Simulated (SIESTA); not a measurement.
The system is SiRu.

```
Ru Si
1.0
     2.91612    0.00000    0.00000
     0.00000    2.91612    0.00000
     0.00000    0.00000    2.91612
Ru Si
1 1
Cartesian
  0.0000 0.0000 0.0000
  1.4581 1.4581 1.4581
```

The cell comes from a database or a generator and needn't be the stable form of this composition.

Base run:

- Program: SIESTA 5.4.2
- Functional: PBEsol
- Potentials or basis: PseudoDojo 0.4 standard (PBEsol files)
- Basis: DZP (energy shift 0.003 Ry; two zetas on semicore shells)
- Grid cutoff: 800 Ry
- Energy shift: 0.003 Ry
- k mesh: 9 × 9 × 9
- Occupations: fermi-dirac, width 0.05 eV
- Spin: no spin polarisation

Its results: band gap on the k mesh none (metal or under the smearing width); pressure 1.2 GPa.

**Question.** The run is repeated on the same cell with these changes: functional from PBEsol to BLYP; potentials or basis from PseudoDojo 0.4 standard (PBEsol files) to PseudoDojo 0.4 standard (PBE files). What comes out?

**Answer.** Band gap on the k mesh none (metal or under the smearing width); pressure 21.0 GPa.

Caveats: the basis of atomic orbitals isn't converged, which shifts pressures, moduli and gaps; the potentials were made for another functional, which shifts forces and pressure (some runs).

Not every run made on this cell is shown here.

Wall times with 2 atoms in the input: BLYP band structure, 88 s on one thread of AMD EPYC 7R43 (Zen 3); PBEsol band structure, 3.4 min on one thread of Intel Xeon at 2.5 GHz (Skylake/Cascade Lake). Launch command of the longer: `siesta < SiRu.fdf > SiRu.out 2>&1`. Each time covers all that its run computed. The hosts were shared with other jobs.
